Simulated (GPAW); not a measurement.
# FeSi2 (Linzhiite) (P4/mmm) in GPAW: further runs, part 2 of 2

GPAW 26.7.0. The steps go on from the part before.

### Step 3. Relaxation of cell and atoms, SCAN, collinear spin, ferromagnetic start

run.py

```python
from ase.filters import FrechetCellFilter
from ase.io import read, write
from ase.optimize import FIRE
from gpaw import GPAW, PW

atoms = read('FeSi2.xyz')
atoms.set_initial_magnetic_moments([3.0, 0.0, 0.0])

calc = GPAW(mode=PW(600),
            xc='MGGA_X_SCAN+MGGA_C_SCAN',
            kpts={'size': (7, 7, 4), 'gamma': True},
            occupations={'name': 'fermi-dirac', 'width': 0.05},
            nbands=19,
            convergence={'density': 1e-06, 'energy': 1e-06, 'eigenstates': 1e-10},
            maxiter=150,
            txt='gpaw.txt')
atoms.calc = calc
opt = FIRE(FrechetCellFilter(atoms), trajectory='relax.traj', logfile='-')
done = opt.run(fmax=0.02, steps=60)
calc.write('gs.gpw')
write('result.traj', atoms)
print('Converged:', done)
print('Cell:', atoms.cell.cellpar().round(4))
print('Volume:', round(atoms.get_volume(), 4))
print(atoms.get_scaled_positions().round(5))
```

FeSi2.xyz

```xyz
3
Lattice="2.6840000000 0.0000000000 0.0000000000 0.0000000000 2.6840000000 0.0000000000 0.0000000000 0.0000000000 5.1280000000" Properties=species:S:1:pos:R:3 pbc="T T T"
Fe     0.0000000000      0.0000000000      0.0000000000
Si     1.3420000000      1.3420000000      3.7434400000
Si     1.3420000000      1.3420000000      1.3845600000
```

Potentials or basis: GPAW PAW data sets (gpaw-data 1.2.1), pw.

Run with:

```console
> OMP_NUM_THREADS=1 python run.py
```

gpaw.txt:

```text
__  _  _
 | _ |_)|_||  |
 |__||  | ||/\| - 26.7.0

Input parameters:
  mode=PW(ecut=600.0),
  convergence={'density': 1e-06, 'energy': 1e-06, 'eigenstates': 1e-10},
  kpts=MonkhorstPack(size=(7, 7, 4), gamma=True),
  maxiter=150,
  nbands=19,
  occupations=Occupations(name='fermi-dirac', width=0.05),
  xc=XC(name='MGGA_X_SCAN+MGGA_C_SCAN')

Diagonalizing LCAO Hamiltonian
Converting LCAO to pw mode
   .------.
  /|      |
 * |      |
 | | Si   |
 | |      |
 | | Si   |
 | .------.
 |/      /
 Fe-----*

Atoms  # Å, Bohr magnetons
|   | symbol |        x |        y |        z |    initial magnetic moments |
|---|--------|----------|----------|----------|-----------------------------|
| 0 |     Fe | 0.000000 | 0.000000 | 0.000000 | ( 0.0000,  0.0000,  3.0000) |
| 1 |     Si | 1.342000 | 1.342000 | 3.743440 | ( 0.0000,  0.0000,  0.0000) |
| 2 |     Si | 1.342000 | 1.342000 | 1.384560 | ( 0.0000,  0.0000,  0.0000) |

Unit cell  # Å
| periodic |        x |        y |        z |  lengths |    angles |
|----------|----------|----------|----------|----------|-----------|
|      yes | 2.684000 | 0.000000 | 0.000000 | 2.684000 | 90.000000 |
|      yes | 0.000000 | 2.684000 | 0.000000 | 2.684000 | 90.000000 |
|      yes | 0.000000 | 0.000000 | 5.128000 | 5.128000 | 90.000000 |
[... 782 lines left out ...]
No gap
No difference between direct/indirect transitions

Stress tensor  # eV/Ang^3
|         x |         y |        z |
|-----------|-----------|----------|
| -0.000139 |  0.000000 | 0.000000 |
|  0.000000 | -0.000139 | 0.000000 |
|  0.000000 |  0.000000 | 0.018665 |

Forces  # eV/Ang
|        x |       y |        z |
|----------|---------|----------|
| -0.00000 | 0.00000 |  0.00000 |  # Fe   0
|  0.00000 | 0.00000 | -0.03305 |  # Si   1
|  0.00000 | 0.00000 |  0.03305 |  # Si   2

Interpolating wave functions to new cell
   .------.
  /|      |
 * |      |
 | | Si   |
 | |      |
 | | Si   |
 | .------.
 |/      /
 Fe-----*

Atoms  # Å, Bohr magnetons
|   | symbol |        x |        y |        z |    initial magnetic moments |
|---|--------|----------|----------|----------|-----------------------------|
| 0 |     Fe | 0.000000 | 0.000000 | 0.000000 | ( 0.0000,  0.0000,  0.2406) |
| 1 |     Si | 1.342048 | 1.342048 | 3.710455 | ( 0.0000,  0.0000, -0.0104) |
| 2 |     Si | 1.342048 | 1.342048 | 1.384819 | ( 0.0000,  0.0000, -0.0104) |
[... 770 lines left out ...]
No gap
No difference between direct/indirect transitions

Stress tensor  # eV/Ang^3
|         x |         y |         z |
|-----------|-----------|-----------|
| -0.001878 |  0.000000 |  0.000000 |
|  0.000000 | -0.001878 |  0.000000 |
|  0.000000 |  0.000000 | -0.001534 |

Forces  # eV/Ang
|        x |       y |        z |
|----------|---------|----------|
| -0.00000 | 0.00000 |  0.00000 |  # Fe   0
|  0.00000 | 0.00000 |  0.14204 |  # Si   1
|  0.00000 | 0.00000 | -0.14204 |  # Si   2

Interpolating wave functions to new cell
   .------.
  /|      |
 * |      |
 | | Si   |
 | |      |
 | | Si   |
 | .------.
 |/      /
 Fe-----*

Atoms  # Å, Bohr magnetons
|   | symbol |        x |        y |        z |    initial magnetic moments |
|---|--------|----------|----------|----------|-----------------------------|
| 0 |     Fe | 0.000000 | 0.000000 | 0.000000 | ( 0.0000,  0.0000,  0.2422) |
| 1 |     Si | 1.342196 | 1.342196 | 3.697610 | ( 0.0000,  0.0000, -0.0106) |
| 2 |     Si | 1.342196 | 1.342196 | 1.380977 | ( 0.0000,  0.0000, -0.0106) |
[... 1301 lines left out ...]
No gap
No difference between direct/indirect transitions

Stress tensor  # eV/Ang^3
|         x |         y |        z |
|-----------|-----------|----------|
| -0.002445 |  0.000000 | 0.000000 |
|  0.000000 | -0.002445 | 0.000000 |
|  0.000000 |  0.000000 | 0.000294 |

Forces  # eV/Ang
|       x |        y |        z |
|---------|----------|----------|
| 0.00000 | -0.00000 |  0.00000 |  # Fe   0
| 0.00000 |  0.00000 | -0.03765 |  # Si   1
| 0.00000 |  0.00000 |  0.03765 |  # Si   2

Interpolating wave functions to new cell
   .------.
  /|      |
 * |      |
 | | Si   |
 | |      |
 | | Si   |
 | .------.
 |/      /
 Fe-----*

Atoms  # Å, Bohr magnetons
|   | symbol |        x |        y |        z |    initial magnetic moments |
|---|--------|----------|----------|----------|-----------------------------|
| 0 |     Fe | 0.000000 | 0.000000 | 0.000000 | ( 0.0000,  0.0000,  0.2441) |
| 1 |     Si | 1.342826 | 1.342826 | 3.703118 | ( 0.0000,  0.0000, -0.0109) |
| 2 |     Si | 1.342826 | 1.342826 | 1.376626 | ( 0.0000,  0.0000, -0.0109) |
[... 518 lines left out ...]
No gap
No difference between direct/indirect transitions

Stress tensor  # eV/Ang^3
|         x |         y |        z |
|-----------|-----------|----------|
| -0.002359 |  0.000000 | 0.000000 |
|  0.000000 | -0.002359 | 0.000000 |
|  0.000000 |  0.000000 | 0.000308 |

Forces  # eV/Ang
|        x |        y |        z |
|----------|----------|----------|
| -0.00000 | -0.00000 |  0.00000 |  # Fe   0
|  0.00000 |  0.00000 | -0.03501 |  # Si   1
|  0.00000 |  0.00000 |  0.03501 |  # Si   2

Interpolating wave functions to new cell
   .------.
  /|      |
 * |      |
 | | Si   |
 | |      |
 | | Si   |
 | .------.
 |/      /
 Fe-----*

Atoms  # Å, Bohr magnetons
|   | symbol |        x |        y |        z |    initial magnetic moments |
|---|--------|----------|----------|----------|-----------------------------|
| 0 |     Fe | 0.000000 | 0.000000 | 0.000000 | ( 0.0000,  0.0000,  0.2441) |
| 1 |     Si | 1.342868 | 1.342868 | 3.702991 | ( 0.0000,  0.0000, -0.0109) |
| 2 |     Si | 1.342868 | 1.342868 | 1.376734 | ( 0.0000,  0.0000, -0.0109) |
[... 1061 lines left out ...]
No gap
No difference between direct/indirect transitions

Stress tensor  # eV/Ang^3
|         x |         y |        z |
|-----------|-----------|----------|
| -0.001878 |  0.000000 | 0.000000 |
|  0.000000 | -0.001878 | 0.000000 |
|  0.000000 |  0.000000 | 0.000382 |

Forces  # eV/Ang
|        x |        y |        z |
|----------|----------|----------|
| -0.00000 | -0.00000 |  0.00000 |  # Fe   0
|  0.00000 |  0.00000 | -0.02043 |  # Si   1
|  0.00000 |  0.00000 |  0.02043 |  # Si   2

Interpolating wave functions to new cell
   .------.
  /|      |
 * |      |
 | | Si   |
 | |      |
 | | Si   |
 | .------.
 |/      /
 Fe-----*

Atoms  # Å, Bohr magnetons
|   | symbol |        x |        y |        z |    initial magnetic moments |
|---|--------|----------|----------|----------|-----------------------------|
| 0 |     Fe | 0.000000 | 0.000000 | 0.000000 | ( 0.0000,  0.0000,  0.2441) |
| 1 |     Si | 1.343042 | 1.343042 | 3.702482 | ( 0.0000,  0.0000, -0.0109) |
| 2 |     Si | 1.343042 | 1.343042 | 1.377147 | ( 0.0000,  0.0000, -0.0109) |
[... 238 lines left out ...]
No gap
No difference between direct/indirect transitions

Stress tensor  # eV/Ang^3
|         x |         y |        z |
|-----------|-----------|----------|
| -0.001704 |  0.000000 | 0.000000 |
|  0.000000 | -0.001704 | 0.000000 |
|  0.000000 |  0.000000 | 0.000407 |

Forces  # eV/Ang
|        x |        y |        z |
|----------|----------|----------|
| -0.00000 | -0.00000 |  0.00000 |  # Fe   0
|  0.00000 |  0.00000 | -0.01535 |  # Si   1
|  0.00000 |  0.00000 |  0.01535 |  # Si   2

Interpolating wave functions to new cell
   .------.
  /|      |
 * |      |
 | | Si   |
 | |      |
 | | Si   |
 | .------.
 |/      /
 Fe-----*

Atoms  # Å, Bohr magnetons
|   | symbol |        x |        y |        z |    initial magnetic moments |
|---|--------|----------|----------|----------|-----------------------------|
| 0 |     Fe | 0.000000 | 0.000000 | 0.000000 | ( 0.0000,  0.0000,  0.2441) |
| 1 |     Si | 1.343110 | 1.343110 | 3.702297 | ( 0.0000,  0.0000, -0.0109) |
| 2 |     Si | 1.343110 | 1.343110 | 1.377287 | ( 0.0000,  0.0000, -0.0109) |
[... 240 lines left out ...]
Stress tensor  # eV/Ang^3
|         x |         y |        z |
|-----------|-----------|----------|
| -0.001489 |  0.000000 | 0.000000 |
|  0.000000 | -0.001489 | 0.000000 |
|  0.000000 |  0.000000 | 0.000436 |

Forces  # eV/Ang
|       x |       y |        z |
|---------|---------|----------|
| 0.00000 | 0.00000 |  0.00000 |  # Fe   0
| 0.00000 | 0.00000 | -0.00937 |  # Si   1
| 0.00000 | 0.00000 |  0.00937 |  # Si   2

# Writing to gs.gpw (mode='')
```

What came out:

| Item | Value |
| --- | --- |
| Free energy | -38.8202 eV |
| Relaxed volume | 12.22 Å³/atom |
| Relaxed cell | a = 2.686 Å, b = 2.686 Å, c = 5.080 Å, α = 90.00°, β = 90.00°, γ = 90.00° |
| Space group after relaxing (to 0.05 Å) | P4/mmm (No. 123) |
| Energy gained by relaxing | 2.2 meV/atom |
| Ionic steps | 19 |
| Pressure after relaxing | 0.1 GPa |
| Largest force after relaxing | 0.009 eV/Å |
| Band gap on the k mesh | none (metal or under the smearing width) |
| Net moment | 0.20 μB per cell |
| Site moments | Fe +0.24; Si -0.01 μB |

Forces in eV/Å, atoms in the order of the input:
```
Fe   0.000  0.000  0.000
Si   0.000  0.000 -0.009
Si   0.000  0.000  0.009
```

The path:
```csv
step,energy change (eV),largest force (eV/Å),pressure (GPa),volume (Å³)
1,0.0000,0.2080,-1.50,36.94
2,-0.0019,0.1440,-1.33,36.90
3,-0.0043,0.0330,-0.98,36.82
4,-0.0057,0.0872,-0.43,36.71
5,-0.0057,0.1551,0.28,36.59
6,-0.0058,0.1420,0.28,36.59
7,-0.0060,0.1172,0.29,36.60
8,-0.0063,0.0828,0.30,36.60
9,-0.0065,0.0421,0.30,36.61
10,-0.0065,0.0007,0.28,36.62
11,-0.0066,0.0376,0.25,36.64
12,-0.0066,0.0368,0.24,36.64
13,-0.0066,0.0350,0.24,36.64
14,-0.0066,0.0324,0.23,36.64
15,-0.0066,0.0291,0.21,36.64
16,-0.0066,0.0251,0.20,36.64
17,-0.0066,0.0204,0.18,36.65
18,-0.0066,0.0153,0.16,36.65
19,-0.0066,0.0094,0.14,36.65
```

Final structure:
```
Fe Si
1.0
     2.68622    0.00000    0.00000
     0.00000    2.68622    0.00000
     0.00000    0.00000    5.07958
Fe Si
1 2
Direct
  0.00000 0.00000 0.00000
  0.50000 0.50000 0.72886
  0.50000 0.50000 0.27114
```

Caveat: each step starts from the last one's moments, so a moment once lost doesn't come back; the real-space grid changes only in steps as the cell moves; the PAW data sets were made with another functional, which shifts forces and pressure a little.

### Step 4. Relaxation of cell and atoms, PBEsol, collinear spin, ferromagnetic start

run.py

```python
from ase.filters import FrechetCellFilter
from ase.io import read, write
from ase.optimize import BFGS
from gpaw import GPAW, PW, setup_paths

setup_paths.insert(0, '.')

atoms = read('FeSi2.cif')
atoms.set_initial_magnetic_moments([3.0, 0.0, 0.0])

calc = GPAW(mode=PW(600),
            xc='PBEsol',
            kpts={'size': (7, 7, 4), 'gamma': True},
            occupations={'name': 'fermi-dirac', 'width': 0.05},
            nbands=19,
            convergence={'density': 1e-06, 'energy': 1e-06, 'eigenstates': 1e-10},
            maxiter=150,
            txt='gpaw.txt')
atoms.calc = calc
opt = BFGS(FrechetCellFilter(atoms), trajectory='relax.traj', logfile='-')
done = opt.run(fmax=0.05, steps=40)
calc.write('gs.gpw')
write('result.traj', atoms)
print('Converged:', done)
print('Cell:', atoms.cell.cellpar().round(4))
print('Volume:', round(atoms.get_volume(), 4))
print(atoms.get_scaled_positions().round(5))
```

FeSi2.cif

```cif
data_FeSi2
_cell_length_a 2.68400000
_cell_length_b 2.68400000
_cell_length_c 5.12800000
_cell_angle_alpha 90.00000000
_cell_angle_beta 90.00000000
_cell_angle_gamma 90.00000000
_space_group_name_H-M_alt 'P1'
_space_group_name_Hall 'P 1'
_space_group_IT_number 1
loop_
_space_group_symop_operation_xyz
'x,y,z'
loop_
_atom_site_label
_atom_site_type_symbol
_atom_site_symmetry_multiplicity
_atom_site_Wyckoff_symbol
_atom_site_fract_x
_atom_site_fract_y
_atom_site_fract_z
_atom_site_occupancy
Fe1 Fe 1 a 0.0000000000 0.0000000000 0.0000000000 1
Si1 Si 1 a 0.5000000000 0.5000000000 0.7300000000 1
Si2 Si 1 a 0.5000000000 0.5000000000 0.2700000000 1
```

Potentials or basis: PAW data sets generated in the run's folder for this functional, pw.

Run with:

```console
> gpaw-setup -f PBEsol Fe Si
> OMP_NUM_THREADS=1 python run.py
```

It converged, with:

```yaml
Free_energy: -22.6179 eV
Relaxed_volume: 12.34 Å³/atom
Relaxed_cell: a = 2.689 Å, b = 2.689 Å, c = 5.120 Å, α = 90.00°, β = 90.00°, γ = 90.00°
Space_group_after_relaxing_to_0.05_Å: P4/mmm (No. 123)
Energy_gained_by_relaxing: 1.9 meV/atom
Ionic_steps: 4
Pressure_after_relaxing: 0.0 GPa
Largest_force_after_relaxing: 0.019 eV/Å
Band_gap_on_the_k_mesh: none (metal or under the smearing width)
Net_moment: 0.13 μB per cell
Site_moments: Fe +0.14; Si -0.00 μB
```

Forces in eV/Å, atoms in the order of the input:
```
Fe   0.000  0.000  0.000
Si   0.000  0.000  0.019
Si   0.000  0.000 -0.019
```

Stress tensor (GPa, compression positive):
```
 0.29  0.00  0.00
 0.00  0.29  0.00
 0.00  0.00 -0.61
```

The path:
```csv
step,energy change (eV),largest force (eV/Å),pressure (GPa),volume (Å³)
1,0.0000,0.3959,0.87,36.94
2,-0.0039,0.2100,0.44,36.98
3,-0.0056,0.0201,-0.02,37.02
4,-0.0057,0.0187,-0.01,37.02
```

Final structure:
```
Fe Si
1.0
     2.68880    0.00000    0.00000
     0.00000    2.68880    0.00000
     0.00000    0.00000    5.12020
Fe Si
1 2
Direct
  0.00000 0.00000 0.00000
  0.50000 0.50000 0.72760
  0.50000 0.50000 0.27240
```

Levels at points of the mesh, in eV from the Fermi level:
Spin up:
```csv
k point,band 4,band 5,band 6,band 7,band 8,band 9,band 10,band 11,band 12,band 13
"(0.00, 0.00, 0.00)",-3.66,-1.73,-1.53,-1.53,-0.64,4.49,4.49,6.52,7.06,7.95
"(0.00, 0.00, 0.50)",-3.64,-2.43,-1.58,-1.58,-0.64,2.47,5.67,5.67,6.31,6.60
```
Spin down:
| k point | band 5 | band 6 | band 7 | band 8 | band 9 | band 10 | band 11 | band 12 |
| --- | --- | --- | --- | --- | --- | --- | --- | --- |
| (0.00, 0.00, 0.00) | -1.61 | -1.45 | -1.45 | -0.56 | 4.49 | 4.49 | 6.52 | 7.11 |
| (0.00, 0.00, 0.50) | -2.43 | -1.49 | -1.49 | -0.56 | 2.56 | 5.66 | 5.66 | 6.31 |

Caveat: each step starts from the last one's moments, so a moment once lost doesn't come back; the real-space grid changes only in steps as the cell moves.

### Step 5. Relaxation of cell and atoms, OLYP+D4, collinear spin, ferromagnetic start, target pressure -2 GPa, at which the enthalpy is minimised

run.py

```python
from ase.calculators.mixing import SumCalculator
from ase.filters import FrechetCellFilter
from ase.io import read, write
from ase.optimize import LBFGS
from ase.units import GPa
from dftd4.ase import DFTD4
from gpaw import GPAW, PW, setup_paths

setup_paths.insert(0, '.')

atoms = read('POSCAR')
atoms.set_initial_magnetic_moments([3.0, 0.0, 0.0])

calc = GPAW(mode=PW(600),
            xc='GGA_X_OPTX+GGA_C_LYP',
            kpts={'size': (7, 7, 4), 'gamma': True},
            occupations={'name': 'fermi-dirac', 'width': 0.05},
            nbands=19,
            convergence={'density': 1e-05, 'energy': 1e-05},
            eigensolver='davidson',
            maxiter=150,
            txt='gpaw.txt')
atoms.calc = SumCalculator([calc, DFTD4(method='olyp')])
opt = LBFGS(FrechetCellFilter(atoms, scalar_pressure=-2 * GPa), trajectory='relax.traj', logfile='-')
done = opt.run(fmax=0.05, steps=40)
calc.write('gs.gpw')
write('result.traj', atoms)
print('Converged:', done)
print('Cell:', atoms.cell.cellpar().round(4))
print('Volume:', round(atoms.get_volume(), 4))
print(atoms.get_scaled_positions().round(5))
```

POSCAR

```
FeSi2
1.0
    2.6840000000      0.0000000000      0.0000000000
    0.0000000000      2.6840000000      0.0000000000
    0.0000000000      0.0000000000      5.1280000000
Fe Si
1 2
Direct
    0.0000000000      0.0000000000      0.0000000000
    0.5000000000      0.5000000000      0.7300000000
    0.5000000000      0.5000000000      0.2700000000
```

Run with:

```console
> gpaw-setup -f GGA_X_OPTX+GGA_C_LYP Fe Si
> OMP_NUM_THREADS=1 python run.py
```

The run converged. Its results:

| Property | Result |
| --- | --- |
| Free energy | -22.7144 eV |
| Relaxed volume | 11.71 Å³/atom |
| Relaxed cell | a = 2.638 Å, b = 2.638 Å, c = 5.047 Å, α = 90.00°, β = 90.00°, γ = 90.00° |
| Space group after relaxing (to 0.05 Å) | P4/mmm (No. 123) |
| Energy change on relaxing (the enthalpy is what falls) | -29.2 meV/atom |
| Ionic steps | 7 |
| Pressure after relaxing | -1.7 GPa |
| Largest force after relaxing | 0.029 eV/Å |
| Band gap on the k mesh | none (metal or under the smearing width) |
| Net moment | 0.12 μB per cell |
| Site moments | Fe +0.13; Si -0.00 μB |
| Dispersion energy per atom | -1.161 eV |

Forces on the atoms (eV/Å):
```
Fe   0.000  0.000  0.000
Si   0.000  0.000 -0.029
Si   0.000  0.000  0.029
```

Stress tensor (GPa, compression positive):
```
-1.91  0.00  0.00
 0.00 -1.91  0.00
 0.00  0.00 -1.38
```

The path:
| step | energy change (eV) | largest force (eV/Å) | pressure (GPa) | volume (Å³) |
| --- | --- | --- | --- | --- |
| 1 | 0.0000 | 0.5647 | -11.01 | 36.94 |
| 2 | -0.0308 | 0.3530 | -9.51 | 36.58 |
| 3 | -0.0815 | 0.3179 | -2.96 | 35.30 |
| 4 | -0.0839 | 0.1281 | -2.95 | 35.32 |
| 5 | -0.0865 | 0.0227 | -2.14 | 35.20 |
| 6 | -0.0871 | 0.0330 | -1.93 | 35.16 |
| 7 | -0.0877 | 0.0290 | -1.73 | 35.12 |

Final structure:
```
Fe Si
1.0
     2.63771    0.00000    0.00000
     0.00000    2.63771    0.00000
     0.00000    0.00000    5.04745
Fe Si
1 2
Direct
  0.00000 0.00000 0.00000
  0.50000 0.50000 0.72549
  0.50000 0.50000 0.27451
```

Levels at points of the mesh, in eV from the Fermi level:
Spin up:
```csv
k point,band 4,band 5,band 6,band 7,band 8,band 9,band 10,band 11,band 12,band 13
"(0.00, 0.00, 0.00)",-3.81,-1.89,-1.59,-1.59,-0.66,4.88,4.88,6.76,7.08,8.05
"(0.00, 0.00, 0.50)",-3.79,-2.61,-1.64,-1.64,-0.66,2.64,6.17,6.17,6.24,6.95
```
Spin down:
| k point | band 5 | band 6 | band 7 | band 8 | band 9 | band 10 | band 11 | band 12 |
| --- | --- | --- | --- | --- | --- | --- | --- | --- |
| (0.00, 0.00, 0.00) | -1.76 | -1.50 | -1.50 | -0.56 | 4.87 | 4.87 | 6.75 | 7.12 |
| (0.00, 0.00, 0.50) | -2.61 | -1.55 | -1.55 | -0.56 | 2.74 | 6.16 | 6.16 | 6.24 |

Caveat: each step starts from the last one's moments, so a moment once lost doesn't come back; the real-space grid changes only in steps as the cell moves; pairwise dispersion overbinds metals, which lowers pressure and volume.

### Step 6. Overview

```csv
level,potentials or basis,cell,optimizer,fmax,max steps,eigensolver,target pressure,gap on the mesh (eV),pressure (GPa),moment (μB),relaxed volume (Å³/atom),largest force (eV/Å)
SCAN,"GPAW PAW data sets (gpaw-data 1.2.1), pw",relaxed,FIRE,0.02 eV/Å,60,-,-,none,0.1,0.20,12.22,0.01
PBEsol,"PAW data sets generated in the run's folder for this functional, pw",relaxed,BFGS,0.05 eV/Å,40,-,-,none,0.0,0.13,12.34,0.02
OLYP+D4,"PAW data sets generated in the run's folder for this functional, pw",relaxed to -2 GPa,LBFGS,0.05 eV/Å,40,davidson,-2 GPa,none,-1.7,0.12,-,0.03
```

Alike in all rows: task relaxation of cell and atoms; spin collinear, ferromagnetic start; k mesh 7 × 7 × 4; cutoff (eV) 600; smearing fermi-dirac 0.05 eV.

Caveats: each step starts from the last one's moments, so a moment once lost doesn't come back; the real-space grid changes only in steps as the cell moves; the PAW data sets were made with another functional, which shifts forces and pressure a little (some runs); pairwise dispersion overbinds metals, which lowers pressure and volume (some runs).

Absolute energies hang on the potentials; compare differences alone.
